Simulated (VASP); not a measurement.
A run of VASP 6.6.1:

File INCAR:

```
SYSTEM = Al16Pt8O
PREC = Accurate
ENCUT = 520
EDIFF = 1E-6
ISMEAR = 0
SIGMA = 0.1
LREAL = Auto
LASPH = .True.
NELM = 100
ALGO = Fast
ISIF = 2
LWAVE = .False.
LCHARG = .True.
GGA = PE
LELF = .True.
LVHAR = .True.
NBANDS = 85
```

KPOINTS

```
Automatic mesh
0
Gamma
  3 3 3
  0 0 0
```

POSCAR

```
Al16Pt8O
1.0
    5.9464082371      0.0000000000      5.9464082371
    5.9464082371      5.9464082371      0.0000000000
    0.0000000000      5.9464082371      5.9464082371
Al Pt O
16 8 1
Direct
    0.1053731892      0.1042509991      0.1438475069
    0.1221395288      0.6275600919      0.1266950519
    0.6275287285      0.1221170783      0.1267378508
    0.6262647722      0.6264828871      0.1228509666
    0.1246502040      0.1246725705      0.6262908384
    0.1237750539      0.6308421572      0.6193636315
    0.6308155866      0.1237348616      0.6193905385
    0.6290716767      0.6291493707      0.6204515151
    0.3753293435      0.3753552415      0.3756093445
    0.3778866015      0.8724750796      0.3763759417
    0.8724416981      0.3778656645      0.3763955334
    0.8708593143      0.8709267500      0.3786697634
    0.3957905186      0.3945931572      0.8534684801
    0.3762665479      0.8691915008      0.8739409225
    0.8691595487      0.3762298872      0.8739735472
    0.8735223504      0.8737372701      0.8755943575
    0.0018401865      0.0018834058      0.4990260308
    0.0015822156      0.4984209596      0.5007951660
    0.4983953139      0.0016090385      0.5007937365
    0.5013510477      0.5013846815      0.4965691695
   -0.0013809176     -0.0013487974     -0.0006981525
   -0.0174375011      0.5174366403     -0.0012447010
    0.5171178764     -0.0171098243     -0.0012471394
    0.4981187604      0.4981665203      0.0027454388
    0.2495532498      0.2504509345     -0.0330410379
```

Potentials or basis: VASP PAW PBE potentials, release 64 (Al, Pt, O).

Command:

```console
$ cat potpaw_PBE.64/Al/POTCAR potpaw_PBE.64/Pt/POTCAR potpaw_PBE.64/O/POTCAR > POTCAR
$ mpirun -np 1 vasp_std > vasp.out
```

Hardware: 1 thread of AMD EPYC 9R45 96-Core Processor (Zen 5) (shared host).

Q: Estimate the wall time of this run.

A: Run time: 8.9 min on 1 thread of AMD EPYC 9R45 96-Core Processor (Zen 5), on a shared host, peak memory 0.74 GiB. Counts: scf iterations 16, k points 14.
